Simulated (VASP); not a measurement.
Crystal: MgF2.

```
Mg F
1.0
     5.42212   -1.93076    0.38801
     5.42212    1.93076    0.38801
    -4.01513    0.00000    4.90241
Mg F
2 4
Direct
  0.88873 0.88873 0.13988
  0.11127 0.11127 0.86012
  0.66274 0.66274 0.91026
  0.00000 0.00000 0.50000
  0.33726 0.33726 0.08974
  0.00000 0.00000 0.00000
```

The cell comes from a database or a generator and needn't be the stable form of this composition.

Base run:

* Program: VASP 6.6.1
* Functional: PBEsol
* Potentials or basis: VASP PAW PBE potentials, release 64 (Mg, F_h)
* Cutoff: 900 eV
* k mesh: 6 × 6 × 4
* Occupations: gaussian, width 0.02 eV
* Spin: no spin polarisation

Its results: band gap on the k mesh 6.55 eV, indirect (least direct gap 6.62 eV); pressure -0.4 GPa; largest force 0.006 eV/Å.

Task: The run is repeated on the same cell with these changes: potentials or basis from VASP PAW PBE potentials, release 64 (Mg, F_h) to VASP PAW PBE potentials, release 64 (Mg, F); cutoff from 900 eV to 520 eV; k mesh from 6 × 6 × 4 to 10 × 10 × 8. What comes out?

Result: Band gap on the k mesh 6.54 eV, indirect (least direct gap 6.62 eV); pressure 0.1 GPa; largest force 0.005 eV/Å.

Caveats: the PAW data sets were made with another functional, which shifts forces and pressure a little; the cutoff is under 1.25 times the usual one of these potentials, so pressure, stress and relaxed cells hold a basis-set (Pulay) error (some runs).

A k mesh can miss the band edges.

Timing: of two timed runs behind this (PBEsol single point; inputs of 6 atoms), the shorter took 5.2 min of wall time and the longer 10 min, on one MPI rank of Intel Xeon Platinum 8259CL (Skylake/Cascade Lake). Launch command: `mpirun -np 1 vasp_std > vasp.out`. The hosts were shared with other jobs.
